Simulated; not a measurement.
## How TiO2 relaxes around defects on Ti sites

Host: TiO2 (rutile type, P4_2/mnm), a cell from the COD. Each run holds one defect in a supercell and relaxes the ions at the host's lattice; DFT with the program (plane waves and PAW, scalar-relativistic, PBE). Charged cells have a uniform background.

Task: Which defects push their neighbours away, and which pull them in?

Result: 

| defect | cell charge | atoms in the cell | neighbours in the host (Å) | after relaxing (Å) | change (%) | gap on the mesh (eV) | absolute moment (μB) |
| --- | --- | --- | --- | --- | --- | --- | --- |
| Cr for Ti | -1 | 36 | 6 O at 1.95–1.98 | 1.97 | +0.7 | 0.7 | 3.3 |
| Ga for Ti | -1 | 36 | 6 O at 1.95–1.98 | 1.99 | +1.6 | 1.8 | run without spin |
| Y for Ti | -1 | 36 | 6 O at 1.95–1.98 | 2.08–2.17 | +9.4 | 1.8 | run without spin |
| Zr for Ti | 0 | 36 | 6 O at 1.95–1.98 | 2.03–2.06 | +4.8 | 1.9 | run without spin |
| Hf for Ti | 0 | 36 | 6 O at 1.95–1.98 | 2.03–2.05 | +4.4 | 1.9 | run without spin |
| Bi for Ti | 0 | 36 | 6 O at 1.95–1.98 | 2.08–2.15 | +8.7 | none | 0.3 |

The neighbours move outwards in every case. The widest shell is that of Y for Ti (-1) (+9.4 %), the tightest that of Cr for Ti (-1) (+0.7 %). Over the substituted atoms the rank correlation of the mean distance with the covalent radius of the new atom is 0.75; the charge of the cells differs too.

The perfect cells hold 36 atoms, so the defects feel their images. No gap above 0.1 eV remains in the cell of Bi for Ti, so the state there may be spread over the cell or only partly filled; the count of electrons, a small gap of the host in PBE or the small cell can cause that. The open d or f shell of Cr is treated in PBE without a Hubbard term. The calculated pressure of the neutral cells reaches 14 GPa. The atoms started on their sites, so minima off the site may be missed. Runs in which the defect rebuilt its surroundings (a neighbour moved by more than 0.75 Å, or the shell split) are left out, so the table shows the tamer cases.

Cost: 6 timed runs behind this (inputs of 36 atoms) took 49 s to 4.4 min of wall time each (median 3.1 min), on 1 to 4 threads of AMD EPYC 9R45 (Zen 5) or Arm Neoverse V2. Launch command of the longest: `dft run input.yaml --threads 1 --pin off --max-ram 3072MiB --backend cpu --events-out ev --progress --plain --runs-dir out`. The machines were shared with other jobs. The program was a development build.
